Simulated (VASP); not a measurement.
The system is LuAu.

```
CELL_PARAMETERS angstrom
3.49550 0.00000 0.00000
0.00000 3.49550 0.00000
0.00000 0.00000 3.49550
ATOMIC_POSITIONS crystal
Au 0.00000 0.00000 0.00000
Lu 0.50000 0.50000 0.50000
```

```yaml
Program: VASP 6.6.1
Task: single point
Functional: PBE
Potentials_or_basis: VASP PAW PBE potentials, release 64 (Au, Lu)
Cutoff: 520 eV
k_mesh: 8 × 8 × 8
Occupations: fermi-dirac, width 0.05 eV
Spin: no spin polarisation
```

On this cell: pressure 3.3 GPa; largest force zero by symmetry; band gap on the k mesh none (metal or under the smearing width).

The same run follows on a disturbed copy (atoms moved at random, drawn with an rms of 0.05 Å):

```
Au Lu
1.0
     3.49550    0.00000    0.00000
     0.00000    3.49550    0.00000
     0.00000    0.00000    3.49550
Au Lu
1 1
Direct
  0.00352 0.00350 0.99932
  0.49190 0.49931 0.49214
```

Problem. What does the disturbed cell give?

Solution. The energy (extrapolated to zero smearing) moves by +1.9 meV/atom; pressure 3.4 GPa; largest force 0.151 eV/Å; band gap on the k mesh none (metal or under the smearing width).

Forces in eV/Å, atoms in the order of the input:
```
Au  -0.123 -0.044 -0.076
Lu   0.123  0.044  0.076
```

Stress tensor (GPa, compression positive):
```
3.36 0.03 0.05
0.03 3.38 0.02
0.05 0.02 3.37
```

Of two timed runs behind this (PBE single point; inputs of 2 atoms), the shorter needed 83 s of wall time and the longer 7 min, on one MPI rank of AMD EPYC 7R43 (Zen 3). Launch command: `mpirun -np 1 vasp_std > vasp.out`. The hosts were shared with other jobs, which can slow a run.
